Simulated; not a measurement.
Sr2SiS4 (P2_1/m) from a database structure, relaxed with r2SCAN. Space group P2_1/m (No. 11), monoclinic; a = 6.602 Å, b = 6.659 Å, c = 8.259 Å, β = 108.2° in the conventional setting, 24.64 Å³ an atom. Sr has 8 S at 2.95–3.51 Å; Sr has 8 S at 3.03–3.46 Å; Si has 4 S at 2.12–2.13 Å; S has 1 Si at 2.12 Å and 4 Sr at 3.03–3.51 Å; S has 1 Si at 2.13 Å and 4 Sr at 2.95–3.46 Å; S has 1 Si at 2.12 Å and 4 Sr at 3.01–3.13 Å.

```
Sr Si S
1.0
     6.60220    0.00000   -0.00180
     0.00000    6.65935    0.00000
    -2.58234    0.00000    7.84512
Sr Si S
4 2 8
Direct
  0.28383 0.75000 0.95176
  0.71617 0.25000 0.04824
  0.22508 0.75000 0.42941
  0.77492 0.25000 0.57059
  0.72115 0.75000 0.79675
  0.27885 0.25000 0.20325
  0.88653 0.75000 0.06189
  0.11347 0.25000 0.93811
  0.91724 0.75000 0.63554
  0.08276 0.25000 0.36446
  0.51011 0.50164 0.73711
  0.48989 0.00164 0.26289
  0.48989 0.49836 0.26289
  0.51011 0.99836 0.73711
```

The questions ask for values computed with a PAW code on this geometry. (Simulation; no magnetic order is allowed.)

**Question.** Is there a gap with PBE, and of what kind?

**Answer.** With PBE the valence top lies at Γ and the conduction bottom at Y₂, 2.96 eV higher; the smallest vertical gap, at Y₂, is 3.15 eV.

**Question.** What does PBE+SOC give for the gap (4×4×4 mesh)?

**Answer.** PBE+SOC gives an indirect gap of 2.96 eV, from Γ to Y₂; the least direct gap is 3.15 eV at Y₂. The gap differs by 0.00 eV from PBE's.

**Question.** What does PBE0 give for the gap (2×2×2 mesh)?

**Answer.** The PBE0 gap is indirect, 4.69 eV (Γ to Y₂), below the direct gap of 4.90 eV at Y₂. The gap differs by +1.73 eV from PBE's.

**Question.** What are ε∞ and the Born charges with r2SCAN?

**Answer.** The clamped-ion dielectric constant comes out as a tensor with principal values 4.34, 4.38, 4.39. Born charges, averaged over directions: Sr +2.36 to +2.70, Si +2.52, S -2.01 to -1.82 e. The program notes that the ground state's band table doesn't vouch for all the bands that the response reads.

Only the levels marked +SOC include spin-orbit coupling.

The meshes of the hybrids are coarse, so their gaps aren't converged to the digits shown.

Cost: 6 timed runs behind this (inputs of 14 atoms) needed 11 s to 1.9 min of wall time each (median 34 s), on one NVIDIA H100 GPU, with 2 threads of AMD EPYC 7R13 (Zen 3). Among them: PBE band structure, 11 s; r2SCAN relaxation, 26 s; PBE0 single point, 42 s; PBE relaxation, 43 s. Each time covers all that its run computed. The hosts were shared with other jobs. The program was a development build.
